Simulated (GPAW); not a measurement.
A run of GPAW 26.7.0:

The input run.py:

```python
import json
import numpy as np
from ase import Atoms
from ase.constraints import FixSymmetry
from ase.filters import FrechetCellFilter
from ase.io import read, write
from ase.optimize import BFGS
from phonopy import Phonopy
from phonopy.structure.atoms import PhonopyAtoms
from gpaw import GPAW, PW

atoms = read('POSCAR')

calc = GPAW(mode=PW(600),
            xc='LDA',
            kpts={'size': (7, 7, 4), 'gamma': True},
            occupations={'name': 'fermi-dirac', 'width': 0.05},
            setups={'S': 'v3'},
            nbands=-11,
            convergence={'density': 1e-06, 'eigenstates': 1e-09},
            maxiter=150,
            txt='gpaw.txt')
atoms.calc = calc
atoms.set_constraint(FixSymmetry(atoms))
BFGS(FrechetCellFilter(atoms), trajectory='relax.traj', logfile='-').run(fmax=0.005, steps=40)
atoms.set_constraint()
energy = atoms.get_potential_energy()
forces = atoms.get_forces()
stress = atoms.get_stress()
calc.write('gs.gpw')
write('result.traj', atoms)
print('Cell:', atoms.cell.cellpar().round(4))
print(atoms.get_scaled_positions().round(5))

def force_constants(scale):
    unit = PhonopyAtoms(symbols=atoms.get_chemical_symbols(), cell=atoms.cell[:] * scale**(1 / 3),
                        scaled_positions=atoms.get_scaled_positions())
    ph = Phonopy(unit, supercell_matrix=np.diag([1, 1, 1]), primitive_matrix=np.eye(3), symprec=1e-4)
    ph.generate_displacements(distance=0.02)
    forces = []
    for i, sc in enumerate(ph.supercells_with_displacements):
        a = Atoms(sc.symbols, cell=sc.cell, scaled_positions=sc.scaled_positions, pbc=True)
        c = GPAW(mode=PW(510),
                 xc='LDA',
                 kpts={'size': (7, 7, 4), 'gamma': True},
                 occupations={'name': 'fermi-dirac', 'width': 0.05},
                 setups={'S': 'v3'},
                 nbands=-11,
                 convergence={'density': 1e-06, 'eigenstates': 1e-09},
                 maxiter=150,
                 txt=f'disp-{scale:.3f}-{i:02d}.txt')
        a.calc = c
        f = a.get_forces()
        forces.append(f - f.mean(axis=0))
        print(f'displacement {i}: drift', f.mean(axis=0).round(5), flush=True)
    ph.forces = forces
    ph.produce_force_constants()
    ph.symmetrize_force_constants()
    return ph

qpoints = [[0.0, 0.0, 0.0]]
results = {}
for scale in [0.99, 1.0, 1.01]:
    ph = force_constants(scale)
    ph.run_qpoints(qpoints)
    nu = ph.qpoints.frequencies * 33.35641  # THz to cm^-1
    results[f'{scale:.3f}'] = nu.tolist()
    for qp, f in zip(qpoints, nu):
        print(scale, np.round(qp, 4), f.round(2))

lo, mid, hi = (np.array(results[x]) for x in ('0.990', '1.000', '1.010'))
gamma = np.where(abs(mid) > 5, -(hi - lo) / (np.log(1.01 / 0.99) * np.where(abs(mid) > 5, mid, 1)), 0)
results['gamma'] = gamma.tolist()
print('Mode Grueneisen parameters:')
print(gamma.round(3))
json.dump(results, open('phonons.json', 'w'))
```

Contents of POSCAR:

```
SnS2
1.0
    3.6390000000      0.0000000000      0.0000000000
   -1.8195000000      3.1514664444      0.0000000000
    0.0000000000      0.0000000000      5.8680000000
Sn S
1 2
Direct
    0.0000000000      0.0000000000      0.0000000000
    0.6666666667      0.3333333333      0.7500000000
    0.3333333333      0.6666666667      0.2500000000
```

Potentials or basis: the program's PAW data sets (release 1.2.1) made for this functional, newer versions, pw.

Command:

```sh
$ OMP_NUM_THREADS=1 python run.py
```

Hardware: 1 thread of Arm Neoverse V1, on a shared host.

Task: Estimate the wall time of this run.

Result: Wall time 16 min on 1 thread of Arm Neoverse V1, with other jobs on the host, peak memory 0.6 GiB. Counts: scf iterations 224, plane waves 2297, bands 24, k points 28.
